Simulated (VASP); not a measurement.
# VASP 6.6.1 run: TlBr

INCAR

```
LASPH = .TRUE.
LREAL = .FALSE.
GGA = ZZ
EDIFF = 1E-7
ENCUT = 520
ISMEAR = -1
NBANDS = 17
IBRION = -1
NELM = 69
LCHARG = .FALSE.
NSW = 0
LWAVE = .FALSE.
SIGMA = 0.02
ISIF = 2
PREC = Accurate
```

KPOINTS

```
KPOINTS created by Atomic Simulation Environment
0
Gamma
6 6 6
0 0 0
```

POSCAR

```
Tl Br
 1.0000000000000000
     0.0000000000000000    3.3654126389000001    3.3016900214999998
     3.3654126389000001    0.0000000000000000    3.3016900214999998
     3.3654126389000001    3.3654126389000001    0.0000000000000000
 Tl  Br
   1   1
Cartesian
  0.0000000000000000  0.0000000000000000  0.0000000000000000
  3.3654126388999996  3.3654126388999996  3.3016900214999994
```

The recommended PBE PAW datasets give the neutral cell 20 valence electrons.

Command

```
mpirun -np 1 vasp_std
```

Standard output (part)

```
POSCAR found type information on POSCAR TlBr
 POSCAR found :  2 types and       2 ions
|     EEEEEEE  RRRRRR   RRRRRR   OOOOOOO  RRRRRR      ###     ###     ###     |
|     E        R     R  R     R  O     O  R     R     ###     ###     ###     |
|     E        R     R  R     R  O     O  R     R     ###     ###     ###     |
|     EEEEE    RRRRRR   RRRRRR   O     O  RRRRRR       #       #       #      |
|     E        R    R   R    R   O     O  R    R      ###     ###     ###     |
|     EEEEEEE  R     R  R     R  OOOOOOO  R     R     ###     ###     ###     |
|     Error: One of the selected functionals does not exist.                  |
|       ---->  I REFUSE TO CONTINUE WITH THIS SICK JOB ... BYE!!! <----       |
```

VASP stopped before the first electronic step.

The fault: unknown functional word.

The run took about 0.8 s on one core of a shared host (Intel Xeon Platinum 8488C).
